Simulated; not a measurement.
## Gradients around a point defect in SrBr2 with iodine replacing Br

Defect: iodine replacing Br, neutral cell, 30 atoms; a cell of SrBr2 (space group P4/n) built from a computed structure from the Materials Project (it need not be an observed phase), with the ions relaxed around the defect (PBE).

```cif
data_structure
_symmetry_space_group_name_H-M 'P 1'
_symmetry_Int_Tables_number 1
_cell_length_a 11.6646
_cell_length_b 11.6646
_cell_length_c 7.1975
_cell_angle_alpha 90.000
_cell_angle_beta 90.000
_cell_angle_gamma 90.000
_cell_volume 979.31
loop_
_atom_site_label
_atom_site_type_symbol
_atom_site_fract_x
_atom_site_fract_y
_atom_site_fract_z
_atom_site_occupancy
Sr1 Sr 0.33549 0.35346 0.25598 1
Sr2 Sr 0.84980 0.15000 0.23819 1
Sr3 Sr 0.14652 0.83477 0.25613 1
Sr4 Sr 0.65838 0.65461 0.24599 1
Sr5 Sr 0.49738 0.00129 0.35291 1
Sr6 Sr 0.00413 0.50140 0.65870 1
Sr7 Sr 0.35545 0.66496 0.75013 1
Sr8 Sr 0.64336 0.33428 0.75101 1
Sr9 Sr 0.83406 0.85599 0.74226 1
Sr10 Sr 0.16490 0.14655 0.74920 1
Br11 Br 0.50028 0.49993 0.00162 1
Br12 Br 0.00268 0.99436 0.99408 1
Br13 Br 0.28781 0.09590 0.12712 1
Br14 Br 0.40583 0.79018 0.12674 1
Br15 Br 0.59187 0.20552 0.11730 1
Br16 Br 0.71013 0.90817 0.12111 1
I17 I 0.79413 0.41252 0.37938 1
Br18 Br 0.91129 0.71117 0.40392 1
Br19 Br 0.09334 0.29300 0.40864 1
Br20 Br 0.20758 0.59031 0.40690 1
Br21 Br 0.49860 0.50179 0.50215 1
Br22 Br 0.00092 0.00187 0.49752 1
Br23 Br 0.29214 0.91127 0.60091 1
Br24 Br 0.41211 0.20738 0.60028 1
Br25 Br 0.58770 0.79457 0.59838 1
Br26 Br 0.70682 0.08814 0.59433 1
Br27 Br 0.79223 0.60299 0.87791 1
Br28 Br 0.90102 0.28758 0.87404 1
Br29 Br 0.10374 0.70650 0.88413 1
Br30 Br 0.21030 0.39955 0.88303 1
```

Sites (sets of like atoms) are named by element and the number of their first atom in this list.

The defect sits at fractional position (0.7941, 0.4125, 0.3794).

The numbers come from a DFT calculation (PBE, plane waves and PAW, scalar-relativistic, 420 eV cutoff, Γ-centred 2×2×3 k-points, Fermi–Dirac smearing 0.01 eV).

C_Q = eQV_zz/h, which is 24.18 MHz for Q = 1 b and V_zz = 10²¹ V/m²; η = (V_xx − V_yy)/V_zz.

Moments used: Q(127I) = -688.2 mb; Q(87Sr) = 305.0 mb; Q(79Br) = 308.7 mb.

**Question.** List the sites by distance from the defect with their parameters.

**Answer.** The run is not spin-polarised.

```csv
site,atoms alike,distance (Å),to the next image (Å),V_zz (10²¹ V/m²),η,C_Q (MHz)
I,1,0.00,7.20,-8.56,0.52,142
Sr2,1,3.29,6.93,4.06,0.34,29.9
Sr8,1,3.33,4.94,3.76,0.18,27.7
Sr6,1,3.33,5.83,1.26,0.34,9.31
Sr4,1,3.38,7.03,3.11,0.26,22.9
Br21,1,3.71,7.27,1.38,0.89,10.3
Br18,1,3.75,7.96,-5.36,0.71,-40.0
Br19,1,3.76,7.93,-4.04,0.45,-30.2
Br15,1,3.87,6.29,-10.97,0.32,-81.9
Sr7,1,6.48,7.44,3.78,0.47,27.9
Br23,1,8.37,8.39,-4.68,0.74,-34.9
```

The nearest sites are listed, then the nearest (where missing) and the farthest of each element: 11 of 30 sites, with |V_zz| up to 10.89 on the others.

In the pure host the sites of Br and Sr aren't cubic and carry a gradient already, which isn't given here, so their values aren't the defect's effect alone.

The impurity has 4 Sr at 3.29–3.38 Å.

The defect repeats with the cell of 30 atoms, so it feels its images. Br23 lies about as near to a second image as to the first, so V_zz and η there (zeros too) aren't those beside a lone defect. Without spin–orbit coupling the gradients at and beside I can be off by some per cent, at some sites by more. Where η is near 1 the sign of V_zz means little.

Cost: the run behind this (30 atoms in its input) needed 20 min of wall time on one thread of Intel Xeon at 2.5 GHz (Skylake/Cascade Lake), with a peak memory of 1.9 GiB. The command was `dft run input.yaml --threads 1 --pin off --max-ram 3072MiB --backend cpu --events-out ev --progress --plain --runs-dir out`. The machine was shared, so the time is rough. The program was a development build.
